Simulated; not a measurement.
Computed with DFT PBEsol, scalar-relativistic, plane waves, PAW.

Settings: cutoff 420 eV, Γ-centred mesh 9×9×9 on the computed 4-atom cell, Gaussian smearing of 0.02 eV; no spin polarisation.

Structure with the computed forces (eV/Å) in the last three columns:

```xyz
4
Lattice="1.9260 1.1120 6.7440 -1.9260 1.1120 6.7440 0.0000 -2.2239 6.7440" Properties=species:S:1:pos:R:3:forces:R:3 pbc="T T T" pressure_GPa=-0.22
Sr    0.0000    0.0000   15.6287    0.0000    0.0000   -1.6730
Sr    0.0000    0.0000    4.6033    0.0000    0.0000    1.6730
H     0.0000    0.0000    0.0000    0.0000    0.0000    0.0000
N     0.0000    0.0000   10.1160    0.0000    0.0000    0.0000
```

Stress tensor (GPa, compression positive):

```
-0.62  0.00  0.00
 0.00 -0.62  0.00
 0.00  0.00  0.57
```

Time and hardware: the PBEsol single point behind this (4 atoms in its input) took 14 s (wall time) on one thread (processor not recorded). The program was a development build.
